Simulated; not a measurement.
**MnAlGe: the effect of functional**

MnAlGe:

```
Ge Mn Al
1.0
     3.91400    0.00000    0.00000
     0.00000    3.91400    0.00000
     0.00000    0.00000    5.93300
Ge Mn Al
2 2 2
Direct
  0.00000 0.50000 0.72000
  0.50000 0.00000 0.28000
  0.50000 0.50000 0.00000
  0.00000 0.00000 0.00000
  0.00000 0.50000 0.27300
  0.50000 0.00000 0.72700
```

Alike in all runs:

- Program: an electronic-structure code
- Task: band structure
- Potentials or basis: all-electron LAPW, scalar-relativistic
- Basis error allowed: 0.002 eV/atom
- k mesh: 7 × 7 × 5
- Occupations: fermi-dirac, width 0.05 eV
- Spin: collinear spin, ferromagnetic start
- Starting moments: [0.0, 0.0, 4.0, 4.0, 0.0, 0.0] μB

```tsv
functional	cutoff	pressure (GPa)	moment (μB)	largest force (eV/Å)
PBEsol	259 eV (chosen from the basis error)	-5.5	3.45	0.76
LDA	260 eV (chosen from the basis error)	-9.4	3.36	0.52
r2SCAN	259 eV (chosen from the basis error)	?	?	?
```

Problem. What does the run with functional r2SCAN give?

Solution. Pressure -0.3 GPa; moment 4.61 μB; largest force 1.43 eV/Å.

Caveats: forces of over 1 eV/Å show positions far from the minimum, so gaps and moduli don't describe the material at rest (some runs).

Wall-clock times with 6 atoms in the input: LDA band structure, 49 s; PBEsol band structure, 51 s; r2SCAN band structure, 83 s. They ran on 4 threads of Arm Neoverse V1. Each time covers all that its run computed. The hosts were shared, so the times are rough. The program was a development build.
